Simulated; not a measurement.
The following input was run with an electronic-structure code.

```yaml
crystal:
  lattice:
    - [-1.4776213167, 1.4776213167, 4.3253112075]
    - [1.4776213167, -1.4776213167, 4.3253112075]
    - [1.4776213167, 1.4776213167, -4.3253112075]
  atoms:
    - { symbol: Al, position: [0.0, 0.0, 0.0] }
    - { symbol: Cr, position: [0.3154958517, 0.3154958517, 0.0] }
    - { symbol: Cr, position: [0.6845041483, 0.6845041483, 0.0] }
basis:
  ecutwfc: 420
kpoints:
  mp_grid: { grid: [20, 20, 20] }
  band_path:
    path:
      - [[0.0, 0.0, 0.0], [0.0, 0.0, 0.5], [0.25, 0.25, 0.25], [0.0, 0.5, 0.0], [0.0, 0.0, 0.0], [0.5, 0.5, -0.5], [0.27917639, 0.72082361, -0.27917639]]
      - [[-0.27917639, 0.27917639, 0.27917639], [0.0, 0.0, 0.0]]
      - [[0.0, 0.0, 0.5], [-0.05835278, 0.05835278, 0.5]]
      - [[0.5, 0.5, -0.05835278], [0.5, 0.5, -0.5]]
    npoints: 14
hamiltonian:
  xc: pbe
scf:
  occupations: { method: gaussian, width: 0.1 }
  n_extra_bands: 7
output:
  forces: true
  stress: true
  eigenvalues: true
  populations: true
  dos: { projected: true, de: 0.02, nscf_kmesh: { grid: [30, 30, 30] } }
  bader: true
  write_density: true
  write_potential: true
  elf: true
  volumetric_format: npy
```

Launched with
```bash
dft run input.yaml --threads 1 --pin off --max-ram 2560MiB --backend cpu --events-out ev --progress --plain --runs-dir out
```

All numbers below come from DFT PBE, scalar-relativistic, plane waves, PAW.

Part of what the program printed, abridged (final results; tables in files aren't shown):

```
SCF 1 converged in 6 iterations: F = -7293.353706 eV  dr2 = 3.97e-8
SCF converged after 6 iterations
Free energy (F): -7293.353706 eV
Harris-Foulkes:  -7293.353706 eV  (|F-HF|=2.32e-8)
Internal energy: -7293.338893 eV  (E = F + TS)
E sigma→0 (E₀):  -7293.346300 eV
Entropy (-TS):   -0.014813 eV (-4.938 meV/atom)
Fermi energy:    15.095068 eV
--- Per-component energies (eV) ---
  E_band       = -369.078472
  E_kinetic    = 713.574850
  E_local      = -3443.206264  (includes V_loc(G=0)·N_el)
  E_nonlocal   = 169.397870
  E_hartree    = 1532.210398
  E_xc         = -320.819050
  E_vxc        = -387.604454  (∫ρ·V_xc dr)
  E_paw        = -2859.222046  (= ΣΔE_a)
  E_vpaw       = -485.670110  (= ΣTr[D̂ρ^β])
  E_aug_tail   = 0.000775  (compensation charges beyond the density's cutoff)
  E_ewald      = -3085.275427
  E_smearing   = -0.014813  (= −TS)
--- Forces (eV/Å), atoms counted from 1 ---
  atom   1  Al     0.00000000     0.00000000     0.00000000
  atom   2  Cr     0.00000000     0.00000000     0.00101143
  atom   3  Cr     0.00000000     0.00000000    -0.00101143
--- Stress (GPa, compression-positive) ---
        0.012413       0.000000       0.000000
        0.000000       0.012413       0.000000
        0.000000       0.000000      -0.023457
  P = ⅓ Tr σ = 0.0005 GPa (0.005 kbar)
--- Band table (eV; the first three rows and the last of 641) ---
  k-point 0: bands = ["-56.3656", "-56.0985", "-27.8229", "-27.8229", "-27.7339", "-27.4799", "-27.2893", "-27.2893", "5.6245", "11.1883", "11.8528", "12.8593", "14.4033", "15.0533", "15.0533", "15.2348", "15.2348", "15.3999", "17.3858", "17.4479", "18.6466", "23.5051", "24.5306"]
  k-point 1: bands = ["-56.3619", "-56.1013", "-27.8280", "-27.8214", "-27.7394", "-27.4706", "-27.2990", "-27.2894", "5.7150", "11.2245", "11.8968", "12.8706", "14.2504", "14.8136", "15.0357", "15.0468", "15.4035", "15.7821", "17.3704", "17.4846", "18.6246", "22.8539", "24.0121"]
  k-point 2: bands = ["-56.3511", "-56.1093", "-27.8428", "-27.8154", "-27.7557", "-27.4451", "-27.3263", "-27.2896", "5.9831", "11.3355", "12.0277", "12.8880", "14.0028", "14.3080", "14.9529", "15.0287", "15.6980", "16.1713", "17.2246", "17.7285", "18.5803", "22.0288", "23.0998"]
  k-point 640: bands = ["-56.3637", "-56.1004", "-27.8248", "-27.8248", "-27.7073", "-27.5085", "-27.2873", "-27.2873", "6.9989", "8.7315", "11.6493", "12.5934", "14.4403", "14.7391", "14.7391", "15.8419", "15.9020", "15.9020", "16.2802", "17.3897", "21.7185", "21.7185", "23.4365"]
--- Löwdin populations: 3 sites ---
  site symbol q [e]
     0     Al      3.2046
     1     Cr     13.8149
     2     Cr     13.8149
  spilling = 0.005345 (of n_electrons = 31.000000)
--- Bader charges: 3 sites ---
  site symbol charge [e]  shift [e]
     0     Al      0.7209     0.0011
     1     Cr     -0.3604     0.0005
     2     Cr     -0.3605     0.0005
  estimated error of the sums over rays = 4.3e-4 e
```

The run converged.

The run took 110 s on 1 thread of Arm Neoverse V2 (shared host), peak memory 1.2 GiB.

Spin polarisation was left out, and a magnetic state may lie lower.